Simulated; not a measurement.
Crystal: BiPt.

```xyz
4
Lattice="4.3150 0.0000 0.0000 -2.1575 3.7369 0.0000 0.0000 0.0000 5.4900" Properties=species:S:1:pos:R:3 pbc="T T T"
Bi    2.1575    1.2456    4.1175
Bi    0.0000    2.4913    1.3725
Pt    0.0000    0.0000    2.7450
Pt    0.0000    0.0000    0.0000
```

| Property | Result |
| --- | --- |
| Program | unnamed code |
| Task | relaxation of cell and atoms |
| Functional | PBEsol |
| Potentials or basis | built-in PAW |
| Cutoff | 420 eV (not typed: the program's choice for these potentials) |
| k mesh | 7 × 7 × 5 |
| Occupations | fermi-dirac, width 0.05 eV |
| Spin | no spin polarisation |

At the start: volume 22.13 Å³/atom.

Q: Where does the relaxation end?

A: It ends after 4 steps and the volume is 22.59 Å³/atom (+2.1 %); space group P6_3/mmc (No. 194, to 0.05 Å).

The path:
```csv
step,energy change (eV),largest force (eV/Å),volume (Å³)
1,0.0000,0.0000,88.52
2,-0.0146,0.0000,90.54
3,-0.0148,0.0000,90.37
4,-0.0153,0.0000,90.37
```

Final structure:
```yaml
crystal:
  lattice:
    - [4.35382, 0.00000, 0.00000]
    - [-2.17691, 3.77052, 0.00000]
    - [0.00000, 0.00000, 5.50469]
  atoms:
    - { symbol: Bi, position: [0.66667, 0.33333, 0.75000] }
    - { symbol: Bi, position: [0.33333, 0.66667, 0.25000] }
    - { symbol: Pt, position: [0.00000, 0.00000, 0.50000] }
    - { symbol: Pt, position: [0.00000, 0.00000, 0.00000] }
```

Caveat: the plane-wave basis is chosen anew once the cell has moved, so the energies of steps on either side of that aren't comparable; the PAW data sets come from PBE, with cores solved anew for the run's functional, which leaves a small shift of forces and pressure.

A run of the PBEsol cell relaxation behind this (4 atoms in its input) took 24 s of wall time on one thread of Intel Xeon at 2.3 GHz, with a peak memory of 0.42 GiB. Launch command: `dft run input.yaml --threads 1 --pin off --max-ram 3584MiB --backend cpu --events-out ev --progress --plain --runs-dir out`. The host was shared with other jobs. The program was a development build.
